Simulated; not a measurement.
Input and command of a calculation (plane waves; scalar-relativistic PAW potentials unless the input names others):

```yaml
crystal:
  lattice:
    - [2.8896574222, 0.0, 0.0]
    - [0.0, 2.8896574222, 0.0]
    - [0.0, 0.0, 3.9078305115]
  atoms:
    - { symbol: Nb, position: [0.5, 0.5, 0.5] }
    - { symbol: Ir, position: [0.0, 0.0, 0.0] }
basis:
  ecutwfc: 500
kpoints:
  mp_grid: { grid: [14, 14, 12] }
hamiltonian:
  xc: r2scan
scf:
  occupations: { method: gaussian, width: 0.1 }
  max_iter: 80
output:
  forces: true
  eigenvalues: true
  stress: true
relax:
  adjacent_minimum: "off"
  f_tol: 0.01
  max_steps: 1
  cell: { stress_tol: 0.1, fix: [volume] }
```

```bash
dft run input.yaml --threads 1 --pin off --max-ram 2560MiB --backend cpu --events-out ev --progress --plain --runs-dir out
```

Abridged log:
```
The last accepted step is kept in <dir> (removed where the run ends without a failure and the disk answers)
Pseudopotentials: kind: paw
Pseudopotential: Nb, paw, valence charge 13, recommended cutoff 500 eV (meta_gga)
Pseudopotential: Ir, paw, valence charge 17, recommended cutoff 500 eV (meta_gga)
Functional definition: r2SCAN
Crystal: 2 atoms, lattice volume = 32.631 Å³
Basis set: ecut = 500 eV, 831 PW (Γ), exchange–correlation on 96×96×120 points (64 copies of the dense FFT grid, shifted against one another)
Bands: 19, of which v1, the nominal top of the filled ones, is band 15 counted from 1 (14 counted from 0)
Symmetry: 16 space group operations
Space group: P4/mmm (ITA 123), of the structure as read, at distance tolerance 3.2e-5 Å
k-points: 252 of 2352
Initial density: superposition of atomic densities (neutral atoms: chi_scale 0, normalization atom), corrected by the library's trained network
Initial wavefunctions: pseudopotential atomic-orbital guess
Functional: x = r2scan, c = r2scan; τ floored in thin density (d = 2e-4 eV/Å³)
SCF iter   1: F=—  HF=-16513.553433 eV  |F-HF|=—  |Δ(HF+E_count)|=         —  Δρ=2.58e-2  dr2=4.25e-1  dr2_τ=9.27e-2  ethr=1.77e-3  ⟨swp⟩=4.6  Hψ=19520  notcnv=0
SCF iter   2: F=—  HF=-16513.503666 eV  |F-HF|=—  |Δ(HF+E_count)|=   4.98e-2  Δρ=6.27e-3  dr2=8.97e-3  dr2_τ=3.10e-2  ethr=1.42e-3  ⟨swp⟩=2.0  Hψ=7675  notcnv=0  defer=50
SCF iter   3: F=—  HF=-16513.507917 eV  |F-HF|=—  |Δ(HF+E_count)|=   4.25e-3  Δρ=2.82e-3  dr2=8.00e-4  dr2_τ=1.07e-4  ethr=2.99e-5  ⟨swp⟩=2.1  Hψ=6488  notcnv=0  defer=51
SCF iter   4: F=—  HF=-16513.508580 eV  |F-HF|=—  |Δ(HF+E_count)|=   6.64e-4  Δρ=6.29e-4  dr2=1.48e-4  dr2_τ=3.03e-5  ethr=2.67e-6  ⟨swp⟩=2.2  Hψ=6796  notcnv=0  defer=51
SCF iter   5: F=—  HF=-16513.508572 eV  |F-HF|=—  |Δ(HF+E_count)|=   8.02e-6  Δρ=1.35e-4  dr2=9.35e-6  dr2_τ=8.67e-7  ethr=4.92e-7  ⟨swp⟩=2.8  Hψ=8037  notcnv=0  defer=51
SCF iter   6: F=—  HF=-16513.508572 eV  |F-HF|=—  |Δ(HF+E_count)|=   4.03e-7  Δρ=3.62e-5  dr2=7.44e-7  dr2_τ=6.78e-8  ethr=3.12e-8  ⟨swp⟩=2.1  Hψ=6042  notcnv=0  defer=51
SCF iter   7: F=—  HF=-16513.508567 eV  |F-HF|=—  |Δ(HF+E_count)|=   5.94e-6  Δρ=9.85e-6  dr2=5.13e-8  dr2_τ=2.89e-9  ethr=2.48e-9  ⟨swp⟩=1.6  Hψ=5260  notcnv=0  defer=51
SCF iter   8: F=—  HF=-16513.508567 eV  |F-HF|=—  |Δ(HF+E_count)|=  4.51e-10  Δρ=1.12e-6  dr2=5.20e-10  dr2_τ=2.31e-11  ethr=1.71e-10  ⟨swp⟩=2.3  Hψ=6271  notcnv=0  defer=51
SCF iter   9: F=-16513.508567 eV  HF=-16513.508567 eV  |F-HF|=7.28e-12  |Δ(HF+E_count)|=  7.64e-11  Δρ=1.57e-7  dr2=4.05e-12  dr2_τ=9.34e-13  ethr=1.00e-12  ⟨swp⟩=4.9  Hψ=17608  notcnv=0
SCF 1 converged in 9 iterations: F = -16513.508567 eV  dr2 = 4.05e-12
relax step   1: F+E_penalty+E_count = -16513.50856651 eV  Δ(F+E_penalty+E_count) = +0.000e0 eV  max|allowed force component| = 1.272e-29 eV/Å  Δτ_max = 0.0000 Å  P = -7.592 GPa  Ω = 32.631 Å³  fix = [volume]  reactions: volume -7.592 GPa (9 SCF iters, accepted)
Step failed. What follows is not a result of the run: it is the report of the last solve that finished, which converged after 9 SCF iterations.
Free energy (F): -16513.508567 eV
Harris-Foulkes:  -16513.508567 eV  (|F-HF|=7.28e-12)
Internal energy: -16513.500452 eV  (E = F + TS)
E sigma→0 (E₀):  -16513.504509 eV
Entropy (-TS):   -0.008114 eV (-4.057 meV/atom)
Fermi energy:    20.750832 eV
--- Forces (eV/Å), atoms counted from 1 ---
  atom   1  Nb     0.00000000     0.00000000     0.00000000
  atom   2  Ir     0.00000000     0.00000000     0.00000000
--- Stress (GPa, compression-positive) ---
       -7.442565       0.000000       0.000000
        0.000000      -7.442565       0.000000
        0.000000       0.000000      -7.892199
  P = ⅓ Tr σ = -7.5924 GPa (-75.924 kbar)
End of that report.
this run last wrote the structure of step 1 to <dir>
```

**Question.** What is wrong with this input?

**Answer.** The fault is too few relaxation steps (relax.max_steps: 30 → 1, the first being the value of the sound run). Setting it back cures it. The log, from which this was withheld above, says: «Error: variable-cell relaxation did not converge after 1 steps: max|allowed force component| = 1.27e-29 eV/Å (threshold 1.0e-2), largest principal stress residual = 3.00e-1 GPa on the free part of the cell (threshold 1.0e-1). Raise `relax.max_steps` over both its present limit and 1, loosen the thresholds …» The run stopped without converging. A reference run from the same start on usual settings converged, and the end of its own relaxation has pressure -7.57 GPa, largest force 0.000 eV/Å, no gap on the mesh (its cell was held, or driven to that pressure on purpose).

Time: 23 s on 1 thread of Arm Neoverse V1, on a shared host, peak memory 0.52 GiB.